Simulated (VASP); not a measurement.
# PbTe: vacuum levels of a slab or layer

PbTe, slab, 4 atoms in the cell. PBE; PAW potentials Pb_d, Te (PBE set).

Crystal: TePb, Fm-3m; Vacuum (Å): 25; k-point spacing in the plane (1/Å): 0.16; Face: (1 1 1); Atomic planes: 4; Dipole correction: yes; Starting cell: bulk cell relaxed first with the same functional.

## Input

INCAR:
```
SYSTEM = TePb
PREC = Accurate
ENCUT = 430
EDIFF = 1E-7
ISMEAR = 0
SIGMA = 0.1
LREAL = .False.
LASPH = .True.
ALGO = Normal
NELM = 150
LWAVE = .False.
LCHARG = .False.
GGA = PE
KPAR = 4
LVHAR = .True.
LVACPOTAV = .True.
LDIPOL = .True.
IDIPOL = 3
DIPOL = 0.5 0.5 0.5
AMIN = 0.01
```

KPOINTS:
```
Automatic mesh
0
Gamma
  10 10 1
  0 0 0
```

POSCAR:
```
TePb
1.0
    4.6376878250      0.0000000000      0.0000000000
   -2.3188439125      4.0163554713      0.0000000000
    0.0000000000      0.0000000000     30.6799843807
Pb Te
2 2
Direct
    0.5000000000      0.2500000000      0.4691439197
    0.1666666667      0.5833333333      0.5925682411
    0.1666666667      0.5833333333      0.4074317589
    0.8333333333      0.9166666667      0.5308560803
```

Commands:
```
cat potpaw_PBE.64/Pb_d/POTCAR potpaw_PBE.64/Te/POTCAR > POTCAR
mpirun -np 4 vasp_std > vasp.out
```

## Result

- Work function, upper and lower face (eV): 2.94, 5.57
- Gap on the mesh (eV): 0.27

Work function: 2.94 eV on the upper face and 5.57 eV on the lower.

Limits: The face is cut as in the bulk; no reconstruction is tried; spin-orbit coupling, left out here, moves the band edges of Pb compounds by some tenths of an eV; this is an ideal polar cut with unlike, charged faces; real surfaces reconstruct or end otherwise, and the potential drops across the slab, so its band edges belong to unlike faces; band edges are those on the mesh, and even and odd meshes hold different points.

VASP 6.6.1 took 99 s on 4 cores (AMD EPYC 9R45 (Zen 5)), a shared host.
